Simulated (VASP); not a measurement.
# GaP: molecular dynamics at constant enthalpy

GaP, F-43m (no. 216), 216 atoms in the cell. PBE, molecular dynamics; PAW potentials Ga, P (PBE set).

Ensemble: NpH; Starting temperature (K): 500; Forces from: machine-learned force field; Force field trained on: 32 atoms, 2x2x2 mesh.

## Input

INCAR.step1:
```
SYSTEM = GaP
IBRION = 0 ; ISIF = 3
ISYM = 0 ; LANGEVIN_GAMMA = 5 5
LANGEVIN_GAMMA_L = 5 ; MDALGO = 3
ML_LMLFF = .TRUE. ; ML_MODE = run
ML_OUTBLOCK = 10 ; NSW = 5000
PMASS = 500 ; POTIM = 2.0
RANDOM_SEED = 751620 0 0 ; TEBEG = 500
TEEND = 500
```

INCAR.step2, as INCAR.step1 but for:
```
- LANGEVIN_GAMMA = 5 5
- LANGEVIN_GAMMA_L = 5
- NSW = 5000
+ LANGEVIN_GAMMA = 0 0
+ LANGEVIN_GAMMA_L = 0
+ NSW = 20000
```

KPOINTS:
```
k-points
0
Gamma
  1 1 1
```

POSCAR.step1:
```
GaP
1.0
   16.3515000000      0.0000000000      0.0000000000
    0.0000000000     16.3515000000      0.0000000000
    0.0000000000      0.0000000000     16.3515000000
Ga P
108 108
Direct
    0.0000000000      0.0000000000      0.0000000000
    0.0000000000      0.0000000000      0.3333333333
    0.0000000000      0.0000000000      0.6666666667
    0.0000000000      0.3333333333      0.0000000000
    0.0000000000      0.3333333333      0.3333333333
    0.0000000000      0.3333333333      0.6666666667
    0.0000000000      0.6666666667      0.0000000000
    0.0000000000      0.6666666667      0.3333333333
    0.0000000000      0.6666666667      0.6666666667
    0.3333333333      0.0000000000      0.0000000000
    0.3333333333      0.0000000000      0.3333333333
    0.3333333333      0.0000000000      0.6666666667
    0.3333333333      0.3333333333      0.0000000000
    0.3333333333      0.3333333333      0.3333333333
    0.3333333333      0.3333333333      0.6666666667
    0.3333333333      0.6666666667      0.0000000000
    0.3333333333      0.6666666667      0.3333333333
    0.3333333333      0.6666666667      0.6666666667
    0.6666666667      0.0000000000      0.0000000000
    0.6666666667      0.0000000000      0.3333333333
    0.6666666667      0.0000000000      0.6666666667
    0.6666666667      0.3333333333      0.0000000000
    0.6666666667      0.3333333333      0.3333333333
    0.6666666667      0.3333333333      0.6666666667
    0.6666666667      0.6666666667      0.0000000000
    0.6666666667      0.6666666667      0.3333333333
    0.6666666667      0.6666666667      0.6666666667
    0.0000000000      0.1666666667      0.1666666667
    0.0000000000      0.1666666667      0.5000000000
    0.0000000000      0.1666666667      0.8333333333
    0.0000000000      0.5000000000      0.1666666667
    0.0000000000      0.5000000000      0.5000000000
    0.0000000000      0.5000000000      0.8333333333
    0.0000000000      0.8333333333      0.1666666667
    0.0000000000      0.8333333333      0.5000000000
    0.0000000000      0.8333333333      0.8333333333
    0.3333333333      0.1666666667      0.1666666667
    0.3333333333      0.1666666667      0.5000000000
    0.3333333333      0.1666666667      0.8333333333
    0.3333333333      0.5000000000      0.1666666667
    0.3333333333      0.5000000000      0.5000000000
    0.3333333333      0.5000000000      0.8333333333
    0.3333333333      0.8333333333      0.1666666667
    0.3333333333      0.8333333333      0.5000000000
    0.3333333333      0.8333333333      0.8333333333
    0.6666666667      0.1666666667      0.1666666667
    0.6666666667      0.1666666667      0.5000000000
    0.6666666667      0.1666666667      0.8333333333
    0.6666666667      0.5000000000      0.1666666667
    0.6666666667      0.5000000000      0.5000000000
    0.6666666667      0.5000000000      0.8333333333
    0.6666666667      0.8333333333      0.1666666667
    0.6666666667      0.8333333333      0.5000000000
    0.6666666667      0.8333333333      0.8333333333
    0.1666666667      0.0000000000      0.1666666667
    0.1666666667      0.0000000000      0.5000000000
    0.1666666667      0.0000000000      0.8333333333
    0.1666666667      0.3333333333      0.1666666667
    0.1666666667      0.3333333333      0.5000000000
    0.1666666667      0.3333333333      0.8333333333
    0.1666666667      0.6666666667      0.1666666667
    0.1666666667      0.6666666667      0.5000000000
    0.1666666667      0.6666666667      0.8333333333
    0.5000000000      0.0000000000      0.1666666667
    0.5000000000      0.0000000000      0.5000000000
    0.5000000000      0.0000000000      0.8333333333
    0.5000000000      0.3333333333      0.1666666667
    0.5000000000      0.3333333333      0.5000000000
    0.5000000000      0.3333333333      0.8333333333
[... 95 lines left out ...]
    0.2500000000      0.0833333333      0.9166666667
    0.2500000000      0.4166666667      0.2500000000
    0.2500000000      0.4166666667      0.5833333333
    0.2500000000      0.4166666667      0.9166666667
    0.2500000000      0.7500000000      0.2500000000
    0.2500000000      0.7500000000      0.5833333333
    0.2500000000      0.7500000000      0.9166666667
    0.5833333333      0.0833333333      0.2500000000
    0.5833333333      0.0833333333      0.5833333333
    0.5833333333      0.0833333333      0.9166666667
    0.5833333333      0.4166666667      0.2500000000
    0.5833333333      0.4166666667      0.5833333333
    0.5833333333      0.4166666667      0.9166666667
    0.5833333333      0.7500000000      0.2500000000
    0.5833333333      0.7500000000      0.5833333333
    0.5833333333      0.7500000000      0.9166666667
    0.9166666667      0.0833333333      0.2500000000
    0.9166666667      0.0833333333      0.5833333333
    0.9166666667      0.0833333333      0.9166666667
    0.9166666667      0.4166666667      0.2500000000
    0.9166666667      0.4166666667      0.5833333333
    0.9166666667      0.4166666667      0.9166666667
    0.9166666667      0.7500000000      0.2500000000
    0.9166666667      0.7500000000      0.5833333333
    0.9166666667      0.7500000000      0.9166666667
    0.2500000000      0.2500000000      0.0833333333
    0.2500000000      0.2500000000      0.4166666667
    0.2500000000      0.2500000000      0.7500000000
    0.2500000000      0.5833333333      0.0833333333
    0.2500000000      0.5833333333      0.4166666667
    0.2500000000      0.5833333333      0.7500000000
    0.2500000000      0.9166666667      0.0833333333
    0.2500000000      0.9166666667      0.4166666667
    0.2500000000      0.9166666667      0.7500000000
    0.5833333333      0.2500000000      0.0833333333
    0.5833333333      0.2500000000      0.4166666667
    0.5833333333      0.2500000000      0.7500000000
    0.5833333333      0.5833333333      0.0833333333
    0.5833333333      0.5833333333      0.4166666667
    0.5833333333      0.5833333333      0.7500000000
    0.5833333333      0.9166666667      0.0833333333
    0.5833333333      0.9166666667      0.4166666667
    0.5833333333      0.9166666667      0.7500000000
    0.9166666667      0.2500000000      0.0833333333
    0.9166666667      0.2500000000      0.4166666667
    0.9166666667      0.2500000000      0.7500000000
    0.9166666667      0.5833333333      0.0833333333
    0.9166666667      0.5833333333      0.4166666667
    0.9166666667      0.5833333333      0.7500000000
    0.9166666667      0.9166666667      0.0833333333
    0.9166666667      0.9166666667      0.4166666667
    0.9166666667      0.9166666667      0.7500000000
```

Commands (each step's output is kept before the next begins):
```
cat potpaw_PBE.64/Ga/POTCAR potpaw_PBE.64/P/POTCAR > POTCAR
cp ../ML_FF ML_FF
cp INCAR.step1 INCAR
cp POSCAR.step1 POSCAR
mpirun -np 8 vasp_std > vasp.out
cp CONTCAR POSCAR
cp ../ML_FF ML_FF
cp INCAR.step2 INCAR
mpirun -np 8 vasp_std > vasp.out
```

## Result

- Mean volume (Å³/atom): 21.421
- Mean temperature (K): 528
- Standard error of the mean temperature (K): 0.1
- Spread of the conserved energy (meV/atom): 0.06
- Standard error of the mean volume (Å³/atom): 0.0021
- Mean pressure (GPa): 0.00
- First-shell coordination: Ga-Ga 12.0, Ga-P 4.0, P-P 12.0
- Force error on the training data (eV/Å): 0.013
- Energy error on the training data (eV/atom): 0.0003

Course of the run:

| Time (fs) | Temperature (K) | Potential energy less the first (meV/atom) | Conserved energy less the first (meV/atom) | Volume (Å³/atom) |
|---|---|---|---|---|
| 20 | 531 | 0.0 | 0.00 | 21.465 |
| 3040 | 530 | 0.2 | 0.00 | 21.429 |
| 6060 | 554 | -3.0 | -0.00 | 21.392 |
| 9100 | 529 | 0.2 | 0.00 | 21.389 |
| 12460 | 565 | -4.5 | -0.01 | 21.467 |
| 15480 | 474 | 7.5 | 0.02 | 21.501 |
| 18500 | 528 | 0.4 | 0.00 | 21.464 |
| 21520 | 502 | 3.8 | 0.01 | 21.376 |
| 24540 | 539 | -1.0 | 0.00 | 21.347 |
| 27560 | 530 | 0.2 | -0.00 | 21.508 |
| 30920 | 492 | 5.1 | 0.02 | 21.450 |
| 33960 | 528 | 0.4 | 0.00 | 21.382 |
| 36980 | 509 | 2.9 | 0.02 | 21.427 |
| 40000 | 537 | -0.7 | 0.00 | 21.436 |

REPORT:
```
MDALGO =   3
        LANGEVIN_GAMMA =     0.000    0.000
      LANGEVIN_GAMMA_L =     0.000
               SCALING =       0
                 CNEXP =     9.000   14.000
                 PMASS =   500.00000
   LATTICE_CONSTRAINTS =   T T T (X,Y,Z) = 9 degree(s) of freedom
           RANDOM_SEED =            751620                0                0

   original number of atomic DOF:        648
   number of independent constraints:      0
   number of active DOF:                 648

========================================
         MD step No.      10
========================================

   p_b>      0.000     -4.422      3.448     -0.974

   t_b>    500.000    536.038    170.988    531.037

  >Energies
                    E_tot             E_pot             E_kin               EPS                ES
   e_b>   -0.95536401E+03   -0.97039667E+03    0.15032654E+02    0.00000000E+00    0.00000000E+00

           RANDOM_SEED =            751620            13140                0

[... steps left out ...]

========================================
         MD step No.   20000
========================================

   p_b>      0.000     -4.293      3.505     -0.788

   t_b>    500.000    541.477    193.792    536.715

  >Energies
                    E_tot             E_pot             E_kin               EPS                ES
   e_b>   -0.95536347E+03   -0.97055685E+03    0.15193377E+02    0.00000000E+00    0.00000000E+00

           RANDOM_SEED =            751620           280000               26
```

REPORT.step1:
```
MDALGO =   3
        LANGEVIN_GAMMA =     5.000    5.000
      LANGEVIN_GAMMA_L =     5.000
               SCALING =       0
                 CNEXP =     9.000   14.000
                 PMASS =   500.00000
   LATTICE_CONSTRAINTS =   T T T (X,Y,Z) = 9 degree(s) of freedom
           RANDOM_SEED =            751620                0                0

   original number of atomic DOF:        648
   number of independent constraints:      0
   number of active DOF:                 648

  Atomic velocities initialized by STEP_tb

  Lattice velocities initialized by STEP_tb

========================================
         MD step No.      10
========================================

   p_b>      0.000     41.043      1.638     42.681

   t_b>    500.000    223.285   1099.040    235.281

  >Energies
                    E_tot             E_pot             E_kin               EPS                ES
   e_b>   -0.96889276E+03   -0.97555313E+03    0.66603676E+01    0.00000000E+00    0.00000000E+00

           RANDOM_SEED =            751620            14454                0

[... steps left out ...]

========================================
         MD step No.    5000
========================================

   p_b>      0.000     -5.307      3.314     -1.993

   t_b>    500.000    513.359    216.380    509.291

  >Energies
                    E_tot             E_pot             E_kin               EPS                ES
   e_b>   -0.95552024E+03   -0.96993730E+03    0.14417064E+02    0.00000000E+00    0.00000000E+00

           RANDOM_SEED =            751620           571314                6
```

OSZICAR:
```
10 T=   531. E= -.95536401E+03 F= -.97039667E+03 E0= -.97039667E+03  EK= 0.15033E+02 SP= 0.00E+00 SK= 0.00E+00
     20 T=   526. E= -.95536477E+03 F= -.97025052E+03 E0= -.97025052E+03  EK= 0.14886E+02 SP= 0.00E+00 SK= 0.00E+00
     30 T=   497. E= -.95536041E+03 F= -.96942095E+03 E0= -.96942095E+03  EK= 0.14061E+02 SP= 0.00E+00 SK= 0.00E+00
     40 T=   549. E= -.95536527E+03 F= -.97089832E+03 E0= -.97089832E+03  EK= 0.15533E+02 SP= 0.00E+00 SK= 0.00E+00
     50 T=   524. E= -.95536178E+03 F= -.97018943E+03 E0= -.97018943E+03  EK= 0.14828E+02 SP= 0.00E+00 SK= 0.00E+00
     60 T=   539. E= -.95536367E+03 F= -.97062503E+03 E0= -.97062503E+03  EK= 0.15261E+02 SP= 0.00E+00 SK= 0.00E+00
     70 T=   535. E= -.95536384E+03 F= -.97049753E+03 E0= -.97049753E+03  EK= 0.15134E+02 SP= 0.00E+00 SK= 0.00E+00
     80 T=   523. E= -.95536172E+03 F= -.97017787E+03 E0= -.97017787E+03  EK= 0.14816E+02 SP= 0.00E+00 SK= 0.00E+00
     90 T=   556. E= -.95536557E+03 F= -.97110410E+03 E0= -.97110410E+03  EK= 0.15739E+02 SP= 0.00E+00 SK= 0.00E+00
    100 T=   508. E= -.95535977E+03 F= -.96972663E+03 E0= -.96972663E+03  EK= 0.14367E+02 SP= 0.00E+00 SK= 0.00E+00
[... left out ...]
  16920 T=   526. E= -.95536320E+03 F= -.97024211E+03 E0= -.97024211E+03  EK= 0.14879E+02 SP= 0.00E+00 SK= 0.00E+00
  17440 T=   546. E= -.95536325E+03 F= -.97081093E+03 E0= -.97081093E+03  EK= 0.15448E+02 SP= 0.00E+00 SK= 0.00E+00
  17950 T=   561. E= -.95536503E+03 F= -.97125057E+03 E0= -.97125057E+03  EK= 0.15886E+02 SP= 0.00E+00 SK= 0.00E+00
  18460 T=   532. E= -.95536454E+03 F= -.97041892E+03 E0= -.97041892E+03  EK= 0.15054E+02 SP= 0.00E+00 SK= 0.00E+00
  18970 T=   534. E= -.95536384E+03 F= -.97048294E+03 E0= -.97048294E+03  EK= 0.15119E+02 SP= 0.00E+00 SK= 0.00E+00
  19490 T=   530. E= -.95536335E+03 F= -.97036702E+03 E0= -.97036702E+03  EK= 0.15004E+02 SP= 0.00E+00 SK= 0.00E+00
  20000 T=   537. E= -.95536347E+03 F= -.97055685E+03 E0= -.97055685E+03  EK= 0.15193E+02 SP= 0.00E+00 SK= 0.00E+00
```

OSZICAR.step1:
```
10 T=   235. E= -.96889276E+03 F= -.97555313E+03 E0= -.97555313E+03  EK= 0.66604E+01 SP= 0.00E+00 SK= 0.00E+00
     20 T=   358. E= -.96775887E+03 F= -.97790236E+03 E0= -.97790236E+03  EK= 0.10143E+02 SP= 0.00E+00 SK= 0.00E+00
     30 T=   341. E= -.96715432E+03 F= -.97681667E+03 E0= -.97681667E+03  EK= 0.96623E+01 SP= 0.00E+00 SK= 0.00E+00
     40 T=   339. E= -.96622291E+03 F= -.97582243E+03 E0= -.97582243E+03  EK= 0.95995E+01 SP= 0.00E+00 SK= 0.00E+00
     50 T=   364. E= -.96599119E+03 F= -.97629317E+03 E0= -.97629317E+03  EK= 0.10302E+02 SP= 0.00E+00 SK= 0.00E+00
     60 T=   282. E= -.96528359E+03 F= -.97327841E+03 E0= -.97327841E+03  EK= 0.79948E+01 SP= 0.00E+00 SK= 0.00E+00
     70 T=   355. E= -.96486361E+03 F= -.97490202E+03 E0= -.97490202E+03  EK= 0.10038E+02 SP= 0.00E+00 SK= 0.00E+00
     80 T=   356. E= -.96468580E+03 F= -.97477733E+03 E0= -.97477733E+03  EK= 0.10092E+02 SP= 0.00E+00 SK= 0.00E+00
     90 T=   378. E= -.96371343E+03 F= -.97440560E+03 E0= -.97440560E+03  EK= 0.10692E+02 SP= 0.00E+00 SK= 0.00E+00
    100 T=   397. E= -.96339455E+03 F= -.97464600E+03 E0= -.97464600E+03  EK= 0.11251E+02 SP= 0.00E+00 SK= 0.00E+00
[... left out ...]
   4230 T=   539. E= -.95629982E+03 F= -.97156770E+03 E0= -.97156770E+03  EK= 0.15268E+02 SP= 0.00E+00 SK= 0.00E+00
   4360 T=   501. E= -.95589512E+03 F= -.97006618E+03 E0= -.97006618E+03  EK= 0.14171E+02 SP= 0.00E+00 SK= 0.00E+00
   4490 T=   506. E= -.95652344E+03 F= -.97085789E+03 E0= -.97085789E+03  EK= 0.14334E+02 SP= 0.00E+00 SK= 0.00E+00
   4620 T=   515. E= -.95686946E+03 F= -.97145790E+03 E0= -.97145790E+03  EK= 0.14588E+02 SP= 0.00E+00 SK= 0.00E+00
   4740 T=   487. E= -.95677374E+03 F= -.97054863E+03 E0= -.97054863E+03  EK= 0.13775E+02 SP= 0.00E+00 SK= 0.00E+00
   4870 T=   490. E= -.95659139E+03 F= -.97044862E+03 E0= -.97044862E+03  EK= 0.13857E+02 SP= 0.00E+00 SK= 0.00E+00
   5000 T=   509. E= -.95552024E+03 F= -.96993730E+03 E0= -.96993730E+03  EK= 0.14417E+02 SP= 0.00E+00 SK= 0.00E+00
```

Limits: the forces come from a machine-learned force field (ML_FF) trained on 32 atoms, 2x2x2 mesh in a run that isn't shown, not from a calculation at each step.

VASP 6.6.1 took 240 s on 8 cores (Intel Xeon Platinum 8259CL @ 2.50GHz (Skylake/Cascade Lake)), a shared host.
